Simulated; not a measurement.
**ZrO2 under changes of volume**

One of the cells (11.730 Å³/atom); the others are scaled copies at fixed shape and fractional positions:

```
Zr O
1.0
     5.14870    0.00000    0.00000
     0.00000    5.20230    0.00000
    -0.84776    0.00000    5.25516
Zr O
4 8
Direct
  0.27620 0.46030 0.70900
  0.72380 0.96030 0.79100
  0.72380 0.53970 0.29100
  0.27620 0.03970 0.20900
  0.06940 0.16850 0.84630
  0.93060 0.66850 0.65370
  0.93060 0.83150 0.15370
  0.06940 0.33150 0.34630
  0.44900 0.74410 0.97920
  0.55100 0.24410 0.52080
  0.55100 0.25590 0.02080
  0.44900 0.75590 0.47920
```

- Program: an electronic-structure code
- Functional: revPBE
- Potentials or basis: built-in PAW
- Cutoff: 420 eV (not typed: the program's choice for these potentials)
- k mesh: 5 × 5 × 5
- Occupations: fermi-dirac, width 0.05 eV
- Spin: no spin polarisation

```tsv
volume (Å³/atom)	energy over the lowest point (meV/atom)	pressure (GPa)	gap on the mesh (eV)	largest force (eV/Å)
11.026	?	?	?	?
11.261	49.12	19.0	3.89	0.327
11.495	25.58	13.3	3.81	0.212
11.730	10.03	8.1	3.73	0.148
11.965	1.74	3.4	3.66	0.176
12.199	0.00	-0.9	3.59	0.256
12.434	4.15	-4.7	3.52	0.346
```

Problem. What does the run at 11.026 Å³/atom give?

Solution. Energy over the lowest point 81.57 meV/atom; pressure 25.4 GPa; gap on the mesh 3.97 eV; largest force 0.466 eV/Å.

Worked out: A Birch-Murnaghan fit of order 3 (a polynomial in V^(-2/3)) to the other rows has its minimum at 12.15 Å³/atom with B0 = V·E''(V) = 213 GPa and B' = 4.4 at fixed shape and positions, which overstates the stiffness. It gives 81.73 meV/atom at 11.026 Å³/atom, against the run's 81.57, and -dE/dV = 25.5 GPa, against 25.4. A straight line through the other rows of the gap, of slope -3.72 eV per unit of ln V, extrapolates to 3.97 eV, against the run's 3.97.

Energies are extrapolated to zero smearing.

Caveats: odd divisions of the mesh miss points on the zone boundary, where band edges often lie, so the gap on the mesh can be too wide; the PAW data sets come from PBE, with cores solved anew for the run's functional, which leaves a small shift of forces and pressure.

A mesh can miss the band edges. Spin-orbit coupling on Zr is left out.

Run times: 7 timed runs behind this (revPBE single point; inputs of 12 atoms) needed 11 to 15 s of wall time each (median 14 s), on 2 threads of Arm Neoverse V1. Launch command: `dft run input.yaml --threads 2 --pin off --max-ram 5120MiB --backend cpu --events-out ev --progress --plain --runs-dir out`. The hosts were shared, and the program was a development build.
